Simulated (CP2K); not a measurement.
Settings test, CP2K on KI

Simulated with CP2K 2026.2. This is a test of settings. The cell began as a database structure and was relaxed with r2SCAN in plane waves (unnamed code). All runs are without spin polarisation.

It is cubic, Pm-3m (No. 221); a = 4.291 Å in the conventional setting, 39.51 Å³ an atom. Around K lie 8 I at 3.72 Å; around I lie 8 K at 3.72 Å.

The base run uses PBE in the SZV-MOLOPT-SR basis.

```
&GLOBAL
 PROJECT run
 RUN_TYPE ENERGY_FORCE
 PRINT_LEVEL LOW
&END GLOBAL
&FORCE_EVAL
 METHOD QS
 STRESS_TENSOR ANALYTICAL
 &DFT
  BASIS_SET_FILE_NAME BASIS_MOLOPT
  POTENTIAL_FILE_NAME GTH_POTENTIALS
  &QS
   EXTRAPOLATION USE_GUESS
  &END QS
  &MGRID
   CUTOFF 500
   REL_CUTOFF 50
  &END MGRID
  &XC
   &XC_FUNCTIONAL PBE
   &END XC_FUNCTIONAL
  &END XC
  &KPOINTS
   SCHEME MONKHORST-PACK 5 5 5
   SYMMETRY F
   FULL_GRID F
  &END KPOINTS
  &SCF
   ADDED_MOS 8
   EPS_SCF 1e-6
   MAX_SCF 80
   &DIAGONALIZATION
   &END DIAGONALIZATION
   &MIXING
    METHOD BROYDEN_MIXING
    ALPHA 0.3
   &END MIXING
   &SMEAR
    METHOD FERMI_DIRAC
    ELECTRONIC_TEMPERATURE [K] 232
   &END SMEAR
   &PRINT
    &ITERATION_INFO
    &END ITERATION_INFO
   &END PRINT
  &END SCF
  &PRINT
   &BAND_STRUCTURE
    FILE_NAME bands.bs
    ADDED_MOS 6
    &KPOINT_SET
     UNITS B_VECTOR
     SPECIAL_POINT 0.00000000 0.00000000 0.00000000
     NPOINTS 0
    &END KPOINT_SET
    &KPOINT_SET
     UNITS B_VECTOR
     SPECIAL_POINT 0.00000000 0.50000000 0.00000000
     NPOINTS 0
    &END KPOINT_SET
    &KPOINT_SET
     UNITS B_VECTOR
     SPECIAL_POINT 0.50000000 0.50000000 0.00000000
     NPOINTS 0
    &END KPOINT_SET
    &KPOINT_SET
     UNITS B_VECTOR
     SPECIAL_POINT 0.50000000 0.50000000 0.50000000
     NPOINTS 0
    &END KPOINT_SET
    &KPOINT_SET
     UNITS B_VECTOR
     SPECIAL_POINT 0.00000000 0.50000000 0.50000000
     NPOINTS 0
    &END KPOINT_SET
   &END BAND_STRUCTURE
  &END PRINT
 &END DFT
 &SUBSYS
  &CELL
   A 4.29108581 0.00000000 0.00000000
   B 0.00000000 4.29108581 0.00000000
   C 0.00000000 0.00000000 4.29108581
  &END CELL
  &COORD
   SCALED
   K -0.00000000 -0.00000000 -0.00000000
   I 0.50000000 0.50000000 0.50000000
  &END COORD
  &KIND K
   BASIS_SET SZV-MOLOPT-SR-GTH
   POTENTIAL GTH-PBE
  &END KIND
  &KIND I
   BASIS_SET SZV-MOLOPT-SR-GTH
   POTENTIAL GTH-PBE
  &END KIND
 &END SUBSYS
 &PRINT
  &STRESS_TENSOR
  &END STRESS_TENSOR
  &FORCES
  &END FORCES
 &END PRINT
&END FORCE_EVAL
```

Command: `cp2k.psmp -i run.inp`. It took 2.3 s on 2 threads of Arm Neoverse V2, with other jobs on the host, peak memory 0.26 GiB.

It converged with a gap of 2.97 eV and a pressure of 2.00 GPa (positive in compression). Pressures on CP2K's grid carry noise of some tenths of a GPa.

Each further run moved one setting: KPOINTS (Monkhorst-Pack mesh); ALPHA (mixing weight); ELECTRONIC_TEMPERATURE (smearing temperature in K); REL_CUTOFF (grid cutoff relative to the Gaussians, in Ry); EPS_SCF (SCF threshold); CHARGE (charge of the cell). Changes are from the base run, which isn't itself converged in every setting; energies of another Hamiltonian, functional, basis or charge aren't compared, and those at a high electronic temperature are mostly its entropy term. CP2K's gap is over the listed points.

| setting | how it ended | gap change (eV) | energy change (meV/atom) | pressure change (GPa) | time (s) |
| --- | --- | --- | --- | --- | --- |
| KPOINTS = 2x2x2 | converged | 0.16 | -210.2 | -1.34 | 1.8 |
| ALPHA = 0.6 | converged | 0.00 | 0.0 | 0.00 | 2.5 |
| ELECTRONIC_TEMPERATURE = 1000 | converged | 0.00 | 0.0 | 0.00 | 2.3 |
| REL_CUTOFF = 80 | converged | 0.00 | 0.0 | 0.00 | 2.8 |
| EPS_SCF = 1e-9 | converged | 0.00 | 0.0 | 0.00 | 4.4 |
| CHARGE = 1 (poor on purpose) | converged | – | – | – | 2.3 |

ALPHA = 0.6 changes nothing that matters here. ELECTRONIC_TEMPERATURE = 1000 changes nothing that matters here. REL_CUTOFF = 80 changes nothing that matters here. EPS_SCF = 1e-9 changes nothing that matters here.

Spin-orbit coupling is left out, which matters wherever the heavy atoms make up the band edges.
